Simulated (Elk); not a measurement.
TbS: Kohn–Sham core eigenvalues

```
CELL_PARAMETERS angstrom
0.00000 2.75800 2.75800
2.75800 0.00000 2.75800
2.75800 2.75800 0.00000
ATOMIC_POSITIONS crystal
Tb 0.00000 0.00000 0.00000
S 0.50000 0.50000 0.50000
```

Atoms are numbered in the order listed.

Conventional cell: a = 5.516 Å, b = 5.516 Å, c = 5.516 Å, α = 90.00°, β = 90.00°, γ = 90.00°. Around Tb (atom 1) lie 6 S at 2.76 Å. Around S (atom 2) lie 6 Tb at 2.76 Å.

The cell comes from COD entry 9008737, which wasn't checked; take it as a given geometry.

Semilocal functionals without a Hubbard term describe localised f shells poorly; where the shell is localised, the real material differs.

Runs of this kind can end on a higher state of the open shell or of the magnetic order, so this needn't be the ground state of the method.

These are results of Elk 11.2.3 with local patches, DFT, PBE, all-electron APW+lo, Dirac cores, scalar-relativistic bands, not measurements.

Settings: a Γ-centred 10×10×10 k mesh, Fermi–Dirac smearing of 0.0272 eV, R·Kmax = 8 on the mean sphere radius, lmax = 10, spin-polarised from start moments Tb1 up, ending with a cell moment of 5.56 μB; local orbitals for empty d or f shells were added to the species files; no run of a second program bears this one out, and levels, gaps and moments can depend on Elk's basis and start.

Levels are Kohn–Sham eigenvalues in eV below the Fermi level. Cores are solved by the Dirac equation on point nuclei, without Breit or QED terms; the bands are scalar-relativistic. These are initial-state values: measured binding energies are usually larger (except deep s levels of the heaviest atoms), while splittings and shifts carry over better.

Tb1 (sphere radius 2.69 bohr, 63.03 e inside): 1s 51805.7, 2s 8583.1, 2p1/2 8155.7, 2p3/2 7409.1, 3s 1904.01, 3p1/2 1718.36, 3p3/2 1564.23, 3d3/2 1244.72, 3d5/2 1211.10, 4s 376.98, 4p1/2 304.22, 4p3/2 269.82, 4d3/2 150.05, 4d5/2 143.81

Question: List the core levels of S2.

Answer: 1s 2400.4, 2s 206.61, 2p1/2 152.22, 2p3/2 150.96.

Question: What are the spin–orbit splittings of the core shells of S2?

Answer: 2p 1.3 eV.

The Elk run behind this (2 atoms in its input) needed 3.1 min on one thread of Arm Neoverse V2. Launch command: `OMP_NUM_THREADS=1 elk`. The host was shared with other jobs, which can slow a run.
